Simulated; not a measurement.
The system is CaGe2Pd2.

```
Pd Ge Ca
1.0
    -2.15458    2.15458    5.05605
     2.15458   -2.15458    5.05605
     2.15458    2.15458   -5.05605
Pd Ge Ca
2 2 1
Direct
  0.25000 0.75000 0.50000
  0.75000 0.25000 0.50000
  0.62379 0.62379 0.00000
  0.37621 0.37621 0.00000
  0.00000 0.00000 0.00000
```

The cell is a database's computed one.

| Item | Value |
| --- | --- |
| Program | unnamed code |
| Task | relaxation of cell and atoms |
| Functional | BLYP |
| Potentials or basis | built-in PAW |
| Cutoff | 420 eV (not typed: the program's choice for these potentials) |
| k mesh | 9 × 9 × 9 |
| Occupations | fermi-dirac, width 0.05 eV |
| Spin | no spin polarisation |

At the start: volume 18.78 Å³/atom.

Problem. Where does the relaxation end?

Solution. It ends after 6 steps and the volume is 20.53 Å³/atom (+9.4 %); space group I4/mmm (No. 139, to 0.05 Å).

Step by step:
```tsv
step	energy change (eV)	largest force (eV/Å)	volume (Å³)
1	0.0000	0.2489	93.89
2	-0.1908	0.1680	102.59
3	-0.1948	0.0773	102.55
4	-0.1966	0.0091	102.63
5	-0.1967	0.0025	102.66
6	-0.1988	0.0024	102.66
```

Final structure:
```
CELL_PARAMETERS angstrom
-2.24915 2.24915 5.07366
2.24915 -2.24915 5.07366
2.24915 2.24915 -5.07366
ATOMIC_POSITIONS crystal
Pd 0.25000 0.75000 0.50000
Pd 0.75000 0.25000 0.50000
Ge 0.62816 0.62816 0.00000
Ge 0.37184 0.37184 0.00000
Ca 0.00000 0.00000 0.00000
```

Caveat: the plane-wave basis is chosen anew once the cell has moved, so the energies of steps on either side of that aren't comparable; the PAW data sets come from PBE, with cores solved anew for the run's functional, which leaves a small shift of forces and pressure.

The BLYP cell relaxation behind this (5 atoms in its input) took 67 s of wall time on 2 threads of Arm Neoverse V1, with a peak memory of 0.61 GiB. The command was `dft run input.yaml --threads 2 --pin off --max-ram 5632MiB --backend cpu --events-out ev --progress --plain --runs-dir out`. The host was shared, and the program was a development build.
